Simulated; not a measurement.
**Co2Si: no result**

Co2Si is taken as a measured crystal structure (space group Pnma), 12 atoms in the cell. Source: COD entry 9009209, which need not be the ambient phase.

The calculation used a development build ahead of 0.2.0, DFT, PBE, PAW, plane waves, scalar-relativistic.

```yaml
crystal:
  lattice:
    - [4.918, 0.0, 0.0]
    - [0.0, 3.738, 0.0]
    - [0.0, 0.0, 7.109]
  atoms:
    - { symbol: Si, position: [0.298, 0.75, 0.611] }
    - { symbol: Si, position: [0.702, 0.25, 0.389] }
    - { symbol: Si, position: [0.202, 0.25, 0.111] }
    - { symbol: Si, position: [0.798, 0.75, 0.889] }
    - { symbol: Co, position: [0.962, 0.75, 0.218], spin: 3.0 }
    - { symbol: Co, position: [0.038, 0.25, 0.782], spin: 3.0 }
    - { symbol: Co, position: [0.538, 0.25, 0.718], spin: 3.0 }
    - { symbol: Co, position: [0.462, 0.75, 0.282], spin: 3.0 }
    - { symbol: Co, position: [0.826, 0.75, 0.562], spin: 3.0 }
    - { symbol: Co, position: [0.174, 0.25, 0.438], spin: 3.0 }
    - { symbol: Co, position: [0.674, 0.25, 0.062], spin: 3.0 }
    - { symbol: Co, position: [0.326, 0.75, 0.938], spin: 3.0 }
magnetization:
  spin_polarized: true
hamiltonian:
  xc: pbe
  pseudopotentials: { kind: paw }
basis:
  ecutwfc: 420
kpoints:
  mp_grid: { grid: [4, 5, 3] }
scf:
  occupations: { method: fermi_dirac, width: 0.05 }
  lower_state_search: "off"
  algorithm: density_mixing
  max_iter: 60
  mixing: { algorithm: anderson, ndim: 1, beta: 0.5, preconditioner: none }
output:
  forces: true
  stress: true
```

The starting density is a sum of atomic densities.

A small moment in a metal is sensitive to the mesh and the smearing. Only one magnetic start was run, with no search, so the state need not be the lowest.

Command:
```sh
dft run input.yaml --threads 2 --pin off --max-ram 5120MiB --backend cpu --events-out ev --progress --plain --runs-dir out
```

It took 8.8 min on 2 threads of Arm Neoverse V1 (shared host), peak memory 0.65 GiB.

```
iteration  Harris–Foulkes energy + 43553 (eV)  largest residual (eV)  M (μB)  absolute moment (μB)
        1                              0.2310               2.71e+01   10.39                 12.73
        2                             -3.2461               2.47e+01    9.04                 11.51
        3                            -67.0108               7.62e+02    5.41                  6.49
        4                           -955.8414               4.25e+03    0.59                  1.21
        5                          -2350.9349               7.39e+03   -0.10                  0.42
        6                          -2612.0129               7.81e+03    0.51                  0.54
       12                          -2602.4662               7.82e+03    0.01                  0.01
       17                          -2581.2867               7.82e+03    0.00                  0.00
       22                          -2602.9387               7.82e+03    0.00                  0.00
       28                          -2602.9820               7.82e+03    0.00                  0.00
       33                          -2581.2816               7.82e+03    0.00                  0.00
       39                          -2581.3043               7.82e+03    0.00                  0.00
       44                          -2603.0011               7.82e+03    0.00                  0.00
       49                          -2581.3264               7.82e+03    0.00                  0.00
       55                          -2581.3182               7.82e+03    0.00                  0.00
       56                          -2602.9530               7.82e+03    0.00                  0.00
       57                          -2581.3248               7.82e+03    0.00                  0.00
       58                          -2602.9987               7.82e+03    0.00                  0.00
       59                          -2581.5822               7.82e+03    0.00                  0.00
       60                          -2603.3760               7.82e+03    0.00                  0.00
```

The run ends with: did not converge after 60 iterations: dr2 = 7.82e3 (threshold 1.00e-7), under the density mixer `anderson`; [...]

**Question.** What is going wrong, and which changes make it converge?

**Answer.** The run falls into a cycle of 2 steps and the residual stays around 8e+03 eV: the energy estimate swings by 22 eV, as each step overshoots and the next one undoes it. The setting at fault is “linear mixing, β 0.5, no preconditioner”: with the default settings (MSR1 mixing, preconditioner Kerker) the same cell converges in 19 iterations, ferromagnetic, site moments Co5 0.53, Co6 0.53, Co7 0.53, Co8 0.53, Co9 0.31, Co10 0.31, Co11 0.31, Co12 0.31 μB, total 3.02 μB per cell, no gap on the k-mesh. The step is too long for the response of this metal; Kerker's filter doesn't cure it, so long-wavelength sloshing isn't the whole cause. Changes that cure it: a switch to direct minimisation allowed after 20 iterations, with a limit of 60 (31 iterations); mixing history raised to 8 (25 iterations). No help: Kerker preconditioner added (cycles, last residual 2e+03 eV); β lowered to 0.125 (cycles, last residual 4e+02 eV).
